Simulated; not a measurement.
**C: the effect of functional**

C:

```
CELL_PARAMETERS angstrom
1.25737 0.72595 8.44506
-1.25737 0.72595 8.44506
0.00000 -1.45189 8.44506
ATOMIC_POSITIONS crystal
C 0.08717 0.08717 0.08717
C 0.75385 0.75385 0.75385
C 0.24615 0.24615 0.24615
C 0.91283 0.91283 0.91283
```

This isn't the form of C at room conditions, which is graphite.

The cell isn't the ideal one: volume scaled by 1.06.

Alike in all runs:

- Program: an electronic-structure code
- Task: single point
- Potentials or basis: all-electron LAPW, scalar-relativistic
- Basis error allowed: 0.002 eV/atom
- k mesh: 12 × 12 × 12
- Occupations: fermi-dirac, width 0.05 eV
- Spin: no spin polarisation

Task: One run gave: gap on the mesh 0.17 eV; pressure -13.7 GPa. Which functional did it use?
A. LDA
B. PBEsol
C. r2SCAN

Result: B.

```csv
functional,cutoff,gap on the mesh (eV),pressure (GPa)
LDA,465 eV (chosen from the basis error),0.17,-17.3
PBEsol,461 eV (chosen from the basis error),0.17,-13.7
r2SCAN,461 eV (chosen from the basis error),0.18,-14.9
```

A k mesh can miss the band edges.

Wall-clock times with 4 atoms in the input: PBEsol single point, 36 s; LDA single point, 38 s; r2SCAN single point, 39 s. They ran on 2 threads of Arm Neoverse V1. Each time covers all that its run computed. The hosts were shared, so the times are rough. The program was a development build.
